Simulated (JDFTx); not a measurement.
The system is Cs.

```
Cs
1.0
     0.00000    3.94834    3.94834
     3.94834    0.00000    3.94834
     3.94834    3.94834    0.00000
Cs
1
Cartesian
  0.0000 0.0000 0.0000
```

This isn't the form of Cs at room conditions, which is bcc.

| Item | Value |
| --- | --- |
| Program | JDFTx 1.7.0 (patched build) |
| Task | single point |
| Functional | PBEsol |
| Potentials or basis | PseudoDojo-SR-PBEsol-0.4.1-standard with smoothed tails |
| Cutoff | 680 eV |
| Density cutoff | 2721 eV |
| k mesh | 6 × 6 × 6 |
| Occupations | fermi-dirac, width 0.05 eV |
| Spin | no spin polarisation |

On this cell: pressure -0.2 GPa; band gap on the k mesh none (metal or under the smearing width).

The same run follows on a disturbed copy (cell strained at random at fixed volume):

```
Cs
1.0
    -0.08302    3.90916    3.94833
     3.89277   -0.06126    3.92656
     3.90271    3.89733   -0.07120
Cs
1
Direct
  0.00376 0.01010 0.99593
```

What changes?

The energy (extrapolated to zero smearing) moves by +0.4 meV/atom; pressure -0.2 GPa; band gap on the k mesh none (metal or under the smearing width).

Caveats: the empty levels aren't tightly converged.

Run times: of two timed runs behind this (PBEsol single point), the shorter needed 21 s of wall time and the longer 2.3 min, on one thread of AMD EPYC 9R45 (Zen 5). Launch command: `jdftx -c 1 -i Cs.in -o Cs.out`. The hosts were shared with other jobs.
